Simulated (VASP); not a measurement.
**BaLiF3 under changes of volume**

One of the cells (12.945 Å³/atom); the others are scaled copies at fixed shape and fractional positions:

```
CELL_PARAMETERS angstrom
4.01500 0.00000 0.00000
0.00000 4.01500 0.00000
0.00000 0.00000 4.01500
ATOMIC_POSITIONS crystal
Ba 0.00000 0.00000 0.00000
F 0.50000 0.00000 0.50000
F 0.50000 0.50000 0.00000
F 0.00000 0.50000 0.50000
Li 0.50000 0.50000 0.50000
```

The cell comes from a database or a generator and needn't be the stable form of this composition.

```yaml
Program: VASP 6.6.1
Functional: PBE
Potentials_or_basis: VASP PAW PBE potentials, release 64 (Ba_sv, F, Li_sv)
Cutoff: 520 eV
k_mesh: 7 × 7 × 7
Occupations: fermi-dirac, width 0.05 eV
Spin: no spin polarisation
```

```csv
volume (Å³/atom),energy over the lowest point (meV/atom),gap on the mesh (eV)
11.929,?,?
12.183,24.21,6.71
12.437,14.01,6.68
12.945,2.17,6.62
13.198,0.00,6.59
13.452,0.00,6.56
```

Question: What does the run at 11.929 Å³/atom give?

Answer: Energy over the lowest point 37.76 meV/atom; gap on the mesh 6.74 eV.

Worked out: A Birch-Murnaghan fit of order 3 (a polynomial in V^(-2/3)) to the other rows has its minimum at 13.32 Å³/atom with B0 = V·E''(V) = 69 GPa and B' = 4.2. It gives 37.67 meV/atom at 11.929 Å³/atom, against the run's 37.76. A straight line through the other rows of the gap, of slope -1.51 eV per unit of ln V (its deformation potential), extrapolates to 6.74 eV, against the run's 6.74.

Energies are extrapolated to zero smearing.

Caveats: the cutoff is under 1.25 times the usual one of these potentials, so pressure, stress and relaxed cells hold a basis-set (Pulay) error; spin-orbit coupling is left out, which moves the levels of the heavy elements; an odd mesh through Γ misses points on the zone boundary, where band edges often lie.

Timing: 6 timed runs behind this (PBE equation of state; inputs of 5 atoms) needed 16 to 17 s of wall time each (median 17 s), on one MPI rank of AMD EPYC 9R45 (Zen 5). Launch command: `mpirun -np 1 vasp_std > vasp.out`. The hosts were shared with other jobs, which can slow a run.
